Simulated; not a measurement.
Crystal: IrPt.

```
Pt Ir
1.0
     1.39242    0.80392    4.49970
    -1.39242    0.80392    4.49970
     0.00000   -1.60783    4.49970
Pt Ir
1 1
Direct
  0.50000 0.50000 0.50000
  0.00000 0.00000 0.00000
```

The cell comes from a database or a generator and needn't be the stable form of this composition.

```yaml
Program: an electronic-structure code
Task: relaxation of cell and atoms
Functional: PBEsol
Potentials_or_basis: all-electron LAPW, scalar-relativistic
Basis_error_allowed: 0.001 eV/atom
k_mesh: 11 × 11 × 11
Occupations: fermi-dirac, width 0.05 eV
Spin: no spin polarisation
```

At the start: volume 15.11 Å³/atom.

Question: How do energy, volume and symmetry change on relaxing?

Answer: Over 5 steps the energy falls by 22.3 meV/atom and the volume is 14.53 Å³/atom (-3.8 %); space group R-3m (No. 166, to 0.05 Å).

The path:
| step | energy change (eV) | largest force (eV/Å) | volume (Å³) |
| --- | --- | --- | --- |
| 1 | 0.0000 | 0.0000 | 30.22 |
| 2 | -0.0432 | 0.0000 | 29.26 |
| 3 | -0.0446 | 0.0000 | 29.07 |
| 4 | -0.0446 | 0.0000 | 29.07 |
| 5 | -0.0446 | 0.0000 | 29.07 |

Final structure:
```
CELL_PARAMETERS angstrom
1.37200 0.79212 4.45781
-1.37200 0.79212 4.45781
0.00000 -1.58425 4.45781
ATOMIC_POSITIONS crystal
Pt 0.50000 0.50000 0.50000
Ir 0.00000 0.00000 0.00000
```

Time and hardware: the PBEsol cell relaxation behind this (2 atoms in its input) took 12 min on one thread of Intel Xeon at 2.5 GHz (Skylake/Cascade Lake), with a peak memory of 0.81 GiB. Launch command: `dft run input.yaml --threads 1 --pin off --max-ram 3072MiB --backend cpu --events-out ev --progress --plain --runs-dir out`. The host was shared, so the time is rough. The program was a development build.
